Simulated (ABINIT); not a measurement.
# TmP (Fm-3m) in ABINIT: reference runs

How does TmP come out in PBE? The cell is run as given.

All numbers are computed with ABINIT 10.8.3 (patched build); they aren't measurements. Logs are shortened: lines on timing, memory, paths and dates and some standing lists are left out, and cuts for length are marked. The log counts tension as positive stress, the text compression.

### 1 The crystal as given

Symmetry: Fm-3m, No. 225, cubic system. The conventional cell has a = 5.576 Å, b = 5.576 Å, c = 5.576 Å, α = 90.00°, β = 90.00°, γ = 90.00°. Tm (site symmetry m-3m) is surrounded by 6 P at 2.79 Å. Around P (site symmetry m-3m) lie 6 Tm at 2.79 Å.

The cell comes from a database or a generator and needn't be the stable form of this composition.

### 2 Single point, PBE, collinear spin, ferromagnetic start

run.abi reads:

```
# Pseudopotentials
pp_dirpath "./"
pseudos "Tm.GGA_PBE-JTH.xml, P.GGA_PBE-JTH.xml"

# Structure
structure "poscar:POSCAR"
natom 2

# Plane-wave basis
ecut 20.0
pawecutdg 40.0

# k points
kptopt 1
ngkpt 8 8 8
nshiftk 1
shiftk 0.0 0.0 0.0

# Exchange and correlation
ixc 11

# Bands and occupations
nband 22
occopt 3
tsmear 0.05 eV

# Spin
nsppol 2
spinat
     0.0000000000     0.0000000000     2.0000000000
     0.0000000000     0.0000000000     0.0000000000

# SCF cycle
nstep 100
tolvrs 1.0e-9

# Output
iomode 3
prtwf 0
prtden 0
prteig 0
prtebands 0
```

POSCAR reads:

```
TmP
1.0
    0.0000000000      2.7878352202      2.7878352202
    2.7878352202      0.0000000000      2.7878352202
    2.7878352202      2.7878352202      0.0000000000
Tm P
1 1
Direct
    0.0000000000      0.0000000000      0.0000000000  Tm
    0.5000000000      0.5000000000      0.5000000000  P
```

Potentials or basis: JTH PAW PBE v2.0.

Run with:

```bash
> abinit run.abi > log 2>&1
```

run.abo:

```text
.Version 10.8.3 of ABINIT
 Symmetries : space group Fm -3 m (#225); Bravais cF (face-center cubic)
================================================================================
 Values of the parameters that define the memory need of the present run
     intxc =       0    ionmov =       0      iscf =      17    lmnmax =      32
     lnmax =       8     mgfft =      30  mpssoang =       4    mqgrid =    3001
     natom =       2  nloc_mem =       2    nspden =       2   nspinor =       1
    nsppol =       2      nsym =      48    n1xccc =       1    ntypat =       2
    occopt =       3   xclevel =       2
       mpw =        1283          nfft =       27000          nkpt =          29
 PAW method is used; the additional fine FFT grid is defined by:
   mgfftf=        45    nfftf =     91125
================================================================================
================================================================================

--------------------------------------------------------------------------------
------------- Echo of variables that govern the present computation ------------
--------------------------------------------------------------------------------
 -outvars: echo values of preprocessed input variables --------
            acell      1.0000000000E+00  1.0000000000E+00  1.0000000000E+00 Bohr
              amu      1.68934210E+02  3.09737620E+01
             ecut      2.00000000E+01 Hartree
              ixc          11
         kptrlatt        8    0    0      0    8    0      0    0    8
          kptrlen      5.96033888E+01
            natom           2
            nband          22
            ngfft          30      30      30
          ngfftdg          45      45      45
             nkpt          29
           nspden           2
           nsppol           2
            nstep         100
             nsym          48
           ntypat           2
           occopt           3
        pawecutdg      4.00000000E+01 Hartree
         pawxcdev           0
           prtden           0
        prtebands           0
           prteig           0
            prtwf           0
            rprim      0.0000000000E+00  5.2682450503E+00  5.2682450503E+00
                       5.2682450503E+00  0.0000000000E+00  5.2682450503E+00
                       5.2682450503E+00  5.2682450503E+00  0.0000000000E+00
          spgroup         225
           spinat      0.0000000000E+00  0.0000000000E+00  2.0000000000E+00
                       0.0000000000E+00  0.0000000000E+00  0.0000000000E+00
           tolvrs      1.00000000E-09
           tsmear      1.83746611E-03 Hartree
            typat      1  2
           useylm           1
           xangst      0.0000000000E+00  0.0000000000E+00  0.0000000000E+00
                       2.7878352202E+00  2.7878352202E+00  2.7878352202E+00
            xcart      0.0000000000E+00  0.0000000000E+00  0.0000000000E+00
                       5.2682450503E+00  5.2682450503E+00  5.2682450503E+00
[... 164 lines left out ...]
 Fermi (or HOMO) energy (hartree) =   0.17146   Average Vxc (hartree)=  -0.37854
 Magnetization (Bohr magneton)=  1.65629450E+00
 Total spin up =  1.48281473E+01   Total spin down =  1.31718527E+01
 Eigenvalues (hartree) for nkpt=  29  k points, SPIN UP:
 kpt#   1, nband= 22, wtk=  0.00195, kpt=  0.0000  0.0000  0.0000 (reduced coord)
  -1.67722   -0.68276   -0.68276   -0.68276   -0.21049    0.08162    0.10683    0.10683
   0.10683    0.12150    0.12150    0.12150    0.21859    0.21859    0.21859    0.26061
   0.26061    0.26061    0.29540    0.29540    0.35152    0.51951
      occupation numbers for kpt#   1
   1.00000    1.00000    1.00000    1.00000    1.00000    1.00000    1.00000    1.00000
   1.00000    1.00000    1.00000    1.00000    0.00000    0.00000    0.00000    0.00000
   0.00000    0.00000    0.00000    0.00000    0.00000    0.00000
 prteigrs : prtvol=0 or 1, do not print more k-points.

 Eigenvalues (hartree) for nkpt=  29  k points, SPIN DOWN:
 kpt#   1, nband= 22, wtk=  0.00195, kpt=  0.0000  0.0000  0.0000 (reduced coord)
  -1.65177   -0.66487   -0.66487   -0.66487   -0.20845    0.14893    0.14893    0.14893
   0.14903    0.14903    0.14903    0.17477    0.23014    0.23014    0.23014    0.26567
   0.26567    0.26567    0.29845    0.29845    0.35424    0.52411
      occupation numbers for kpt#   1
   1.00000    1.00000    1.00000    1.00000    1.00000    1.00000    1.00000    1.00000
   1.00000    1.00000    1.00000    0.14165    0.00000    0.00000    0.00000    0.00000
   0.00000    0.00000    0.00000    0.00000    0.00000    0.00000
 prteigrs : prtvol=0 or 1, do not print more k-points.

--- !EnergyTerms
iteration_state     : {dtset: 1, }
comment             : Components of total free energy in Hartree
kinetic             :  1.34957651247336E+01
hartree             :  5.95902506946327E+01
xc                  : -7.21750553576942E+00
Ewald energy        : -1.32427977718833E+02
psp_core            :  8.54997469101944E+00
local_psp           : -1.30098388786745E+02
PAW spherical_terms : -3.88830919096991E+01
internal            : -2.26990973440661E+02
'-kT*entropy'       : -2.07859683913867E-03
total_energy        : -2.26993052037500E+02
total_energy_eV     : -6.17679561414648E+03
...

--- !EnergyTermsDC
iteration_state     : {dtset: 1, }
comment             : '"Double-counting" decomposition of free energy'
band_energy         : -5.49355313223782E+00
Ewald energy        : -1.32427977718833E+02
psp_core            :  8.54997469101944E+00
xc_dc               : -5.79357079037310E+01
PAW spherical_terms : -3.96837071117050E+01
internal            : -2.26990971175487E+02
'-kT*entropy'       : -2.07859683913867E-03
total_energy_dc     : -2.26993049772327E+02
total_energy_dc_eV  : -6.17679555250797E+03
...

--- !EnergyTermsWithPAWCore
iteration_state     : {dtset: 1, }
comment             : 'Components of total free energy, including PAW core contributions'
Total energy        : -1.39097368584232E+04
Total energy DC     : -1.39097368561580E+04
Total energy (eV)   : -3.78503222234512E+05
Total energy DC (eV): -3.78503222172874E+05
...

 Cartesian components of stress tensor (hartree/bohr^3)
  sigma(1 1)= -1.09057664E-04  sigma(3 2)=  0.00000000E+00
  sigma(2 2)= -1.09057664E-04  sigma(3 1)=  0.00000000E+00
  sigma(3 3)= -1.09057664E-04  sigma(2 1)=  0.00000000E+00

-Cartesian components of stress tensor (GPa)         [Pressure=  3.2086E+00 GPa]
- sigma(1 1)= -3.20858725E+00  sigma(3 2)=  0.00000000E+00
- sigma(2 2)= -3.20858725E+00  sigma(3 1)=  0.00000000E+00
- sigma(3 3)= -3.20858725E+00  sigma(2 1)=  0.00000000E+00

== END DATASET(S) ==============================================================
================================================================================

 -outvars: echo values of variables after computation  --------
            acell      1.0000000000E+00  1.0000000000E+00  1.0000000000E+00 Bohr
           etotal     -2.2699304977E+02
            fcart     -0.0000000000E+00 -0.0000000000E+00 -0.0000000000E+00
                      -0.0000000000E+00 -0.0000000000E+00 -0.0000000000E+00
            rprim      0.0000000000E+00  5.2682450503E+00  5.2682450503E+00
                       5.2682450503E+00  0.0000000000E+00  5.2682450503E+00
                       5.2682450503E+00  5.2682450503E+00  0.0000000000E+00
           strten     -1.0905766383E-04 -1.0905766383E-04 -1.0905766383E-04
                       0.0000000000E+00  0.0000000000E+00  0.0000000000E+00
           xangst      0.0000000000E+00  0.0000000000E+00  0.0000000000E+00
                       2.7878352202E+00  2.7878352202E+00  2.7878352202E+00
             xred      0.0000000000E+00  0.0000000000E+00  0.0000000000E+00
                       5.0000000000E-01  5.0000000000E-01  5.0000000000E-01
 Calculation completed.
```

Run time: 4.6 min. Hardware: 1 thread of Intel Xeon 6975P-C (Granite Rapids), shared host; peak memory 0.19 GiB.

Results:

* Free energy: -6176.7956 eV
* Pressure: 3.2 GPa
* Band gap on the k mesh: none (metal or under the smearing width)
* Net moment: 1.66 μB per cell
* Site moments: Tm +1.60; P +0.01 μB
* Valence electrons inside the program's atomic spheres: Tm 20.79; P 1.58

Caveat: the magnetic or orbital state may not be the lowest; spin-orbit coupling is left out, which moves the levels of the heavy elements; without U or exact exchange the f levels are misplaced, which can close gaps and shift moments and volumes. The state reached can hang on the start; a lower one may exist.

### 3 Single point, PBE, collinear spin, ferromagnetic start

run.py reads:

```python
import json, os
import numpy as np
from ase.units import GPa
from ase.calculators.abinit import Abinit, AbinitProfile
from ase.io import read

atoms = read('TmP.cif')
atoms.set_initial_magnetic_moments([2.0, 0.0])

profile = AbinitProfile(command='abinit', pp_paths=[os.path.abspath('pseudos')])
params = dict(
    pps='pawxml', xc='PBE',
    ecut=544.2277,
    pawecutdg=1088.4554,
    kptopt=1,
    ngkpt=[8, 8, 8],
    nshiftk=1,
    shiftk=[0.0, 0.0, 0.0],
    ixc=11,
    nband=22,
    occopt=3,
    tsmear=0.05,
    nstep=100,
    tolvrs=1e-09,
    prtwf=0,
    prtden=0,
)

atoms.calc = Abinit(profile=profile, directory='run', **params)
energy = atoms.get_potential_energy()
forces = atoms.get_forces()
stress = atoms.get_stress()
print(f'energy {energy:.6f} eV')
print('forces (eV/A)')
print(np.round(forces, 5))
print('stress (GPa, Voigt, tension positive)', np.round(stress / GPa, 4))
json.dump(dict(energy=energy, forces=forces.tolist(), stress=stress.tolist(), cell=atoms.cell.tolist(), frac=atoms.get_scaled_positions(wrap=False).tolist()), open('results.json', 'w'))
```

TmP.cif reads:

```cif
data_TmP
_cell_length_a 3.94259438
_cell_length_b 3.94259438
_cell_length_c 3.94259438
_cell_angle_alpha 60.00000000
_cell_angle_beta 60.00000000
_cell_angle_gamma 60.00000000
_space_group_name_H-M_alt 'P1'
_space_group_name_Hall 'P 1'
_space_group_IT_number 1
loop_
_space_group_symop_operation_xyz
'x,y,z'
loop_
_atom_site_label
_atom_site_type_symbol
_atom_site_symmetry_multiplicity
_atom_site_Wyckoff_symbol
_atom_site_fract_x
_atom_site_fract_y
_atom_site_fract_z
_atom_site_occupancy
Tm1 Tm 1 a 0.0000000000 0.0000000000 0.0000000000 1
P1 P 1 a 0.5000000000 0.5000000000 0.5000000000 1
```

Potentials or basis: JTH PAW PBE v2.0.

Run with:

```bash
> python run.py
```

The program printed:

```text
energy -6176.448375 eV
forces (eV/A)
[[-0. -0. -0.]
 [-0. -0. -0.]]
stress (GPa, Voigt, tension positive) [-2.7418 -2.7418 -2.7418  0.      0.      0.    ]
```

abinit.in:

```text
spinat
0.00000000000000 0.00000000000000 2.00000000000000
0.00000000000000 0.00000000000000 0.00000000000000
ecut 544.2277 eV
ixc 11
kptopt 1
natom 2
nband 22
ngkpt
8 8 8
nshiftk 1
nsppol 2
nstep 100
occopt 3
pawecutdg 1088.4554 eV
prtden 0
prtwf 0
shiftk
0.0 0.0 0.0
tolvrs 1e-09
tsmear 0.05 eV
#Definition of the unit cell
acell
1.00000000000000 1.00000000000000 1.00000000000000 Angstrom
rprim
3.94259438000000 0.00000000000000 0.00000000000000
1.97129719000000 3.41438688989776 0.00000000000000
1.97129719000000 1.13812896329925 3.21911483125487
chkprim 0 # Allow non-primitive cells
#Definition of the atom types
ntypat 2
znucl 15 69
#Enumerate different atomic species
typat
 2 1
pseudos "./pseudos/P.GGA_PBE-JTH.xml,
./pseudos/Tm.GGA_PBE-JTH.xml"
#Definition of the atoms
xcart
0.00000000000000 0.00000000000000 0.00000000000000
7.45042360346385 4.30150407303659 3.04162269934573
chkexit 1 # abinit.exit file in the running directory terminates after the current SCF
```

abinit.abo:

```text
.Version 10.8.3 of ABINIT
 Symmetries : space group Fm -3 m (#225); Bravais cF (face-center cubic)
================================================================================
 Values of the parameters that define the memory need of the present run
     intxc =       0    ionmov =       0      iscf =      17    lmnmax =      32
     lnmax =       8     mgfft =      30  mpssoang =       4    mqgrid =    3001
     natom =       2  nloc_mem =       2    nspden =       2   nspinor =       1
    nsppol =       2      nsym =      48    n1xccc =       1    ntypat =       2
    occopt =       3   xclevel =       2
       mpw =        1283          nfft =       27000          nkpt =          29
 PAW method is used; the additional fine FFT grid is defined by:
   mgfftf=        45    nfftf =     91125
[... 312 lines left out ...]

 -outvars: echo values of variables after computation  --------
            acell      1.8897261259E+00  1.8897261259E+00  1.8897261259E+00 Bohr
           etotal     -2.2698028561E+02
            fcart     -0.0000000000E+00 -0.0000000000E+00 -0.0000000000E+00
                      -0.0000000000E+00 -0.0000000000E+00 -0.0000000000E+00
            rprim      3.9425943800E+00  0.0000000000E+00  0.0000000000E+00
                       1.9712971900E+00  3.4143868899E+00  0.0000000000E+00
                       1.9712971900E+00  1.1381289633E+00  3.2191148313E+00
           strten     -9.3191129911E-05 -9.3191129911E-05 -9.3191129911E-05
                       0.0000000000E+00  0.0000000000E+00  0.0000000000E+00
           xangst      0.0000000000E+00  0.0000000000E+00  0.0000000000E+00
                       3.9425943800E+00  2.2762579266E+00  1.6095574156E+00
             xred      0.0000000000E+00  0.0000000000E+00  0.0000000000E+00
                       5.0000000000E-01  5.0000000000E-01  5.0000000000E-01
 Calculation completed.
```

It took 3.4 min on 1 thread of Intel Xeon 6975P-C (Granite Rapids), shared host; peak memory 0.18 GiB.

What came out:

```yaml
Free_energy: -6176.4482 eV
Pressure: 2.7 GPa
Band_gap_on_the_k_mesh: none (metal or under the smearing width)
Net_moment: 0.04 μB per cell
Site_moments: Tm +0.02; P +0.01 μB
Valence_electrons_inside_the_program's_atomic_spheres: Tm 20.84; P 1.58
```

Caveat: the magnetic or orbital state may not be the lowest; spin-orbit coupling is left out, which moves the levels of the heavy elements; without U or exact exchange the f levels are misplaced, which can close gaps and shift moments and volumes. The state reached can hang on the start; a lower one may exist.
